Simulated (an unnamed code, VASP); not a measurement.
Two plane-wave programs on CuO

The input INCAR:

```
SYSTEM = CuO
  PREC = Accurate
  ENCUT = 520
  EDIFF = 1E-7
  ISMEAR = -1
  SIGMA = 0.05
  LREAL = .False.
  LASPH = .True.
  NELM = 80
  ALGO = Normal
  ISIF = 2
  LWAVE = .False.
  LCHARG = .True.
  GGA = PE
  LELF = .True.
  LVHAR = .True.
  NBANDS = 25
```

The input KPOINTS:

```
regular mesh
0
Gamma
  9 9 5
  0 0 0
```

The input POSCAR:

```
CuO
1.0
    1.9909680000     -2.1535500000      0.0000000000
    1.9909680000      2.1535500000      0.0000000000
    0.0000000000      0.0000000000      5.1559280000
Cu O
2 2
Direct
    0.5000000000      0.0000000000      0.0000000000
    0.0000000000      0.5000000000      0.5000000000
    0.5000000000      0.5000000000      0.2500000000
    0.5000000000      0.5000000000      0.7500000000
```

File input.yaml:

```yaml
crystal:
  lattice:
    - [1.990968, -2.15355, 0.0]
    - [1.990968, 2.15355, 0.0]
    - [0.0, 0.0, 5.155928]
  atoms:
    - { symbol: Cu, position: [0.5, 0.0, 0.0] }
    - { symbol: Cu, position: [0.0, 0.5, 0.5] }
    - { symbol: O, position: [0.5, 0.5, 0.25] }
    - { symbol: O, position: [0.5, 0.5, 0.75] }
hamiltonian:
  xc: pbe
  pseudopotentials: { kind: paw }
kpoints:
  mp_grid: { grid: [9, 9, 5] }
scf:
  occupations: { method: fermi_dirac, width: 0.05 }
output:
  forces: true
  stress: true
  eigenvalues: true
```

Measurements of this composition are mostly on another form, of space group No. 15.

Alike in both runs: task single point; functional PBE; k mesh 9 × 9 × 5; occupations fermi-dirac, width 0.05 eV; no spin polarisation.

|  | VASP | unnamed code |
| --- | --- | --- |
| version | VASP 6.6.1 | unnamed code |
| potentials or method | VASP PAW PBE potentials, release 64 (Cu, O) | unnamed-code PAW |
| plane-wave cutoff (eV) | 520 | 420 |
| valence electrons in the cell | 34 | 50 |

The unnamed code gave:

```
gap on the k mesh at the Fermi level (eV)       : none
pressure (GPa)                                  : 1.4
largest component of the traceless stress (GPa) : 0.70
```

Problem. Estimate VASP's values.

Solution. gap on the k mesh at the Fermi level (eV): none; pressure (GPa): 2.1; largest component of the traceless stress (GPa): 0.48.

A gap of «none» marks a metal or a gap that the smearing closes. The functional is the same, so the differences come from potentials, cutoffs and numerics. The two sets of potentials don't hold the same shells in valence.

Caveats: the run has no spin polarisation; semilocal functionals often make such compounds metallic where correlation or magnetic order opens a gap, which also shifts bond lengths; the pressure holds a Pulay correction of +0.6 GPa for the finite cutoff (unnamed code). With open d or f shells a metallic result of PBE can be an artefact of self-interaction; +U or a hybrid may open a gap.

How long it took:

|  | VASP | unnamed code |
| --- | --- | --- |
| wall time | not given | 4 s |
| run on | 1 core | 2 threads |
| processor | Intel Xeon 6975P-C (Granite Rapids) | AMD EPYC 7R43 (Zen 3) |
| launch command | `mpirun -np 1 vasp_std > vasp.out` | `dft run input.yaml --threads 2 --pin off --max-ram 5120MiB --backend cpu --events-out ev --progress --plain --runs-dir out` |

Each run was timed once on a host shared with other jobs, which can slow it. A run may also have computed things that aren't shown. The unnamed code was a development build. These times show the scale of the cost.
